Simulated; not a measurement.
Crystal: WO3.

```
W O
1.0
     7.29800    0.00000    0.00000
    -3.64900    6.32025    0.00000
     0.00000    0.00000    3.89900
W O
3 9
Direct
  0.00000 0.50000 0.00000
  0.50000 0.50000 0.00000
  0.50000 0.00000 0.00000
  0.42400 0.21200 0.00000
  0.21200 0.78800 0.00000
  0.78800 0.57600 0.00000
  0.57600 0.78800 0.00000
  0.78800 0.21200 0.00000
  0.21200 0.42400 0.00000
  0.00000 0.50000 0.50000
  0.50000 0.50000 0.50000
  0.50000 0.00000 0.50000
```

| Item | Value |
| --- | --- |
| Program | unnamed code |
| Task | relaxation of cell and atoms |
| Functional | RPBE |
| Potentials or basis | built-in PAW |
| Cutoff | 420 eV (not typed: the program's choice for these potentials) |
| k mesh | 4 × 4 × 7 |
| Occupations | fermi-dirac, width 0.05 eV |
| Spin | no spin polarisation |

At the start: volume 14.99 Å³/atom.

Q: How do energy, volume and symmetry change on relaxing?

A: It ends after 7 steps and the volume is 15.51 Å³/atom (+3.5 %); space group P6/mmm (No. 191, to 0.05 Å).

The path:
```
step  energy change (eV)  largest force (eV/Å)  volume (Å³)
   1              0.0000                0.2128       179.84
   2             -0.3246                0.1039       186.59
   3             -0.3323                0.0034       185.90
   4             -0.3324                0.0002       185.86
   5             -0.3610                0.0004       185.86
   6             -0.3605                0.0009       186.13
   7             -0.3614                0.0009       186.13
```

Final structure:
```
CELL_PARAMETERS angstrom
7.47713 0.00000 0.00000
-3.73857 6.47539 0.00000
0.00000 0.00000 3.84428
ATOMIC_POSITIONS crystal
W 0.00000 0.50000 0.00000
W 0.50000 0.50000 0.00000
W 0.50000 0.00000 0.00000
O 0.42894 0.21447 0.00000
O 0.21447 0.78553 0.00000
O 0.78553 0.57106 0.00000
O 0.57106 0.78553 0.00000
O 0.78553 0.21447 0.00000
O 0.21447 0.42894 0.00000
O 0.00000 0.50000 0.50000
O 0.50000 0.50000 0.50000
O 0.50000 0.00000 0.50000
```

Caveat: the plane-wave basis is chosen anew once the cell has moved, so the energies of steps on either side of that aren't comparable; the pressure holds a Pulay correction of +0.5 GPa for the finite cutoff; the PAW data sets come from PBE, with cores solved anew for the run's functional, which leaves a small shift of forces and pressure.

Cost: a run of the RPBE cell relaxation behind this (12 atoms in its input) took 26 s (wall time) on 4 threads of Arm Neoverse V2, with a peak memory of 0.63 GiB. Launch command: `dft run input.yaml --threads 4 --pin off --max-ram 11264MiB --backend cpu --events-out ev --progress --plain --runs-dir out`. The host was shared with other jobs. The program was a development build.
